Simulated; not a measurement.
## A sublattice moved along a line in TeAs

All numbers below come from DFT PBEsol, scalar-relativistic, plane waves, PAW. Cutoff 420 eV, Γ-centred 14×14×14 k-points, Gaussian smearing of 0.15 eV. No spin polarisation. Energies are free energies at this smearing, counted from the undisturbed cell; pressure is positive in compression.

Reference structure (as given, not relaxed at this level; it stands at -3.0 GPa, and it needn't be the usual structure):

```xyz
2
Lattice="0.0000 2.9677 2.9677 2.9677 0.0000 2.9677 2.9677 2.9677 0.0000" Properties=species:S:1:pos:R:3 pbc="T T T"
Te    2.9677    2.9677    2.9677
As    0.0000    0.0000    0.0000
```

Every Te atom is moved by x along the Cartesian unit vector (0.707, 0.707, 0.000); the cell and all other atoms stay fixed. The cell is metallic on the mesh throughout.

Problem. Over the sampled range (-0.2000 to 0.1750), is the undisturbed cell the lowest point?

Solution. Yes, every other sampled point lies higher.

The scan:

```
  x (Å)  ΔE (meV/cell)
-0.2000           57.1
-0.1000           13.9
 0.0000            0.0
 0.0250            0.9
 0.0500            3.4
 0.0750            7.8
 0.1250           21.9
 0.1500           31.7
 0.1750           43.4
```

Run times: 9 of the runs behind this (PBEsol single point; inputs of 2 atoms) needed 8 to 27 s of wall time each (median 25 s), on one thread of Arm Neoverse V1 or Intel Xeon Platinum 8488C (Sapphire Rapids). The hosts were shared, so the times are rough. The program was a development build.
